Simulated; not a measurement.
The system is CuNiAu.

```
Au Cu Ni
1.0
     2.74582    0.00000    0.00000
    -1.37291    2.37795    0.00000
     0.00000    0.00000    6.34098
Au Cu Ni
1 1 1
Cartesian
  0.0000 1.5853 6.3274
  0.0000 0.0000 2.2252
  1.3729 0.7927 4.1294
```

The cell comes from a database or a generator and needn't be the stable form of this composition.

* Program: an electronic-structure code
* Task: single point
* Functional: PBE
* Potentials or basis: built-in PAW
* Cutoff: 420 eV (not typed: the program's choice for these potentials)
* k mesh: 11 × 11 × 4
* Occupations: fermi-dirac, width 0.05 eV
* Spin: collinear spin, ferromagnetic start
* Starting moments: [0.0, 0.6, 1.0] μB

On this cell: pressure 1.1 GPa; largest force 0.033 eV/Å; net moment 0.00 μB per cell; band gap on the k mesh none (metal or under the smearing width).

The same run follows on a disturbed copy (atoms moved at random, drawn with an rms of 0.05 Å):

```
CELL_PARAMETERS angstrom
2.74582 0.00000 0.00000
-1.37291 2.37795 0.00000
0.00000 0.00000 6.34098
ATOMIC_POSITIONS crystal
Au 0.34711 0.67885 0.99215
Cu 0.00141 0.00579 0.35458
Ni 0.66562 0.31408 0.65481
```

What changes?

The energy (extrapolated to zero smearing) moves by +6.9 meV/atom; pressure 1.6 GPa; largest force 0.505 eV/Å; net moment 0.00 μB per cell; band gap on the k mesh none (metal or under the smearing width).

Forces in eV/Å, atoms in the order of the input:
```
Au  -0.014 -0.097  0.496
Cu   0.060 -0.068 -0.242
Ni  -0.046  0.165 -0.254
```

Stress tensor (GPa, compression positive):
```
 1.52 -0.10 -0.18
-0.10  1.37 -0.11
-0.18 -0.11  1.96
```

Caveats: the starting moments weren't kept.

Time and hardware: of two timed runs behind this (PBE single point; inputs of 3 atoms), the shorter took 31 s of wall time and the longer 2.1 min, on 2 threads of Intel Xeon at 2.5 GHz (Skylake/Cascade Lake). Launch command: `dft run input.yaml --threads 2 --pin off --max-ram 5120MiB --backend cpu --events-out ev --progress --plain --runs-dir out`. The hosts were shared, so the times are rough. The program was a development build.
